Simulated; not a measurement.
NaCuTe: energy from the work of forces and stress

```yaml
crystal:
  lattice:
    - [4.38000, 0.00000, 0.00000]
    - [0.00000, 4.38000, 0.00000]
    - [0.00000, 0.00000, 7.11000]
  atoms:
    - { symbol: Na, position: [0.50000, 0.00000, 0.16600] }
    - { symbol: Na, position: [0.00000, 0.50000, 0.83400] }
    - { symbol: Cu, position: [0.00000, 0.00000, 0.50000] }
    - { symbol: Cu, position: [0.50000, 0.50000, 0.50000] }
    - { symbol: Te, position: [0.50000, 0.00000, 0.72300] }
    - { symbol: Te, position: [0.00000, 0.50000, 0.27700] }
```

The calculation used DFT PBE, scalar-relativistic, plane waves, PAW.

Cutoff 420 eV; k points 6×6×4 on the computed 6-atom cell (Γ-centred); Gaussian smearing, width 0.02 eV; no spin polarisation.

At the start the stress (GPa, compression positive, xx yy zz yz xz xy) is 0.47 0.47 0.71 0.00 0.00 0.00 and the forces (eV/Å) are Na1 (0.00, 0.00, 0.11); Na2 (0.00, 0.00, -0.11); Cu3 (0.00, 0.00, 0.00); Cu4 (0.00, 0.00, 0.00); Te5 (0.00, 0.00, -0.01); Te6 (0.00, 0.00, 0.01). Each variant moves atoms by u and then strains the cell by ε, so an atom ends at (r + u)(1 + ε); shears are tensor components, each standing twice in ε. The starting volume is 136.40 Å³.

Variant 1: no strain, moves (Å) Te5 (0.150, 0.000, 0.000). There the stress is 0.80 0.56 0.89 0.00 -0.57 0.00 GPa and the forces (eV/Å) are Na1 (0.00, 0.00, 0.11); Na2 (0.20, 0.00, -0.10); Cu3 (0.30, 0.00, -0.09); Cu4 (-0.08, 0.00, 0.01); Te5 (-0.54, 0.00, 0.06); Te6 (0.12, 0.00, 0.01).

Variant 2: strain (xx yy zz yz xz xy, %) -1.32 -2.58 -3.05 0.42 -0.07 0.28, moves (Å) Na1 (-0.017, 0.040, -0.047); Na2 (0.023, -0.008, 0.039); Cu3 (0.029, 0.019, -0.014); Cu4 (-0.065, 0.018, 0.046); Te5 (0.025, 0.011, -0.010); Te6 (0.005, -0.079, -0.013). There the stress is 3.50 4.93 5.29 -0.77 0.30 -0.07 GPa and the forces (eV/Å) are Na1 (0.06, -0.19, 0.20); Na2 (-0.03, 0.04, -0.20); Cu3 (-0.01, -0.36, 0.10); Cu4 (0.10, 0.10, -0.20); Te5 (0.08, -0.13, 0.42); Te6 (-0.20, 0.55, -0.34).

Variant 3: strain (xx yy zz yz xz xy, %) -1.95 -1.95 -0.45 0.00 0.00 0.00, moves (Å) Na1 (0.000, 0.000, -0.045); Na2 (0.000, 0.000, 0.045); Te5 (0.000, 0.000, 0.026); Te6 (0.000, 0.000, -0.026). There the stress is 2.43 2.43 2.29 0.00 0.00 0.00 GPa and the forces (eV/Å) are Na1 (0.00, 0.00, 0.18); Na2 (0.00, 0.00, -0.18); Cu3 (0.00, 0.00, 0.00); Cu4 (0.00, 0.00, 0.00); Te5 (0.00, 0.00, -0.03); Te6 (0.00, 0.00, 0.03).

Variant 4: strain (xx yy zz yz xz xy, %) -3.21 -1.03 -5.24 0.00 0.00 6.00, moves (Å) Na1 (0.000, 0.000, -0.317); Na2 (0.000, 0.000, -0.027); Cu3 (0.000, 0.000, 0.051); Cu4 (0.000, 0.000, -0.176); Te5 (0.000, 0.000, -0.021); Te6 (0.000, 0.000, 0.490). There the stress is 19.29 11.82 14.38 0.00 0.00 0.47 GPa and the forces (eV/Å) are Na1 (0.00, 0.00, 1.26); Na2 (0.00, 0.00, 0.31); Cu3 (0.00, 0.00, 0.47); Cu4 (0.00, 0.00, 1.73); Te5 (0.00, 0.00, 0.93); Te6 (0.00, 0.00, -4.70).

Question: Estimate each change of free energy from forces and stresses by the trapezoid rule along the path (r + tu)(1 + tε), t from 0 to 1, and compare with the computed change.

Answer: The derivative of the energy along the path is −F·u(1 + tε) for the atoms and −V σ(1 + tε)⁻¹ : ε for the cell, with F, σ and V taken at t (σ positive in compression; 1 eV/Å³ = 160.2 GPa). Averaging t = 0 and t = 1 gives, in meV per atom:
| variant | work on atoms | work on cell | sum | computed |
| --- | --- | --- | --- | --- |
| 1 | 6.7 | 0.0 | 6.7 | 6.6 |
| 2 | 8.3 | 26.1 | 34.4 | 32.4 |
| 3 | 2.4 | 8.8 | 11.2 | 11.0 |
| 4 | 239.8 | 107.9 | 347.7 | 312.4 |

The rule is exact for a quadratic energy surface and overshoots a term ct³ by c/2, so the difference between the last two columns measures the net anharmonic part along the path (terms of opposite sign can cancel, and the finite basis adds a little): 2 to 11 % here.

Timing: 5 timed runs behind this (PBE single point; inputs of 6 atoms) took 9.4 to 38 s of wall time each (median 30 s), on one thread (processor not recorded). The program was a development build.
